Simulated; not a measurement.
Set up this calculation, as the native input.

```
Task                : relaxation of cell and atoms
Functional          : revPBE
Dispersion          : D4
Potentials or basis : built-in PAW
Cutoff              : 420 eV (not typed: the program's choice for these potentials)
k mesh              : 8 × 7 × 4
Occupations         : fermi-dirac, width 0.05 eV
Spin                : no spin polarisation
```

TiClO:

```
CELL_PARAMETERS angstrom
3.38000 0.00000 0.00000
0.00000 3.79000 0.00000
0.00000 0.00000 8.03000
ATOMIC_POSITIONS crystal
Ti 0.50000 0.00000 0.87800
Ti 0.00000 0.50000 0.12200
Cl 0.00000 0.00000 0.68000
Cl 0.50000 0.50000 0.32000
O 0.00000 0.00000 0.06500
O 0.50000 0.50000 0.93500
```

These files were run (other wordings do the same):

input.yaml

```yaml
crystal:
  lattice:
    - [3.38, 0.0, 0.0]
    - [0.0, 3.79, 0.0]
    - [0.0, 0.0, 8.03]
  atoms:
    - { symbol: Ti, position: [0.5, 0.0, 0.878] }
    - { symbol: Ti, position: [0.0, 0.5, 0.122] }
    - { symbol: Cl, position: [0.0, 0.0, 0.68] }
    - { symbol: Cl, position: [0.5, 0.5, 0.32] }
    - { symbol: O, position: [0.0, 0.0, 0.065] }
    - { symbol: O, position: [0.5, 0.5, 0.935] }
hamiltonian:
  xc: revpbe
  pseudopotentials: { kind: paw }
  dispersion: d4
kpoints:
  mp_grid: { grid: [8, 7, 4] }
scf:
  occupations: { method: fermi_dirac, width: 0.05 }
output:
  forces: true
  stress: true
relax:
  f_tol: 0.01
  max_steps: 40
  cell: { stress_tol: 0.05 }
```

Potentials or basis: built-in PAW.

The run is started by

```sh
$ dft run input.yaml --threads 2 --pin off --max-ram 5632MiB --backend cpu --events-out ev --progress --plain --runs-dir out
```

Results of the run:

```yaml
Relaxed_volume: 16.17 Å³/atom
Relaxed_cell: a = 3.234 Å, b = 3.966 Å, c = 7.565 Å, α = 90.00°, β = 90.00°, γ = 90.00°
Space_group_after_relaxing_to_0.05_Å: Pmmn (No. 59)
Energy_gained_by_relaxing: 91.7 meV/atom
Ionic_steps: 14
Pressure_after_relaxing: 0.0 GPa
```

Caveat: the plane-wave basis is chosen anew once the cell has moved, so the energies of steps on either side of that aren't comparable; the PAW data sets come from PBE, with cores solved anew for the run's functional, which leaves a small shift of forces and pressure.

Wall time 2.5 min on 2 threads of Intel(R) Xeon(R) Processor @ 2.50GHz (Skylake/Cascade Lake) (shared host), peak memory 0.51 GiB.
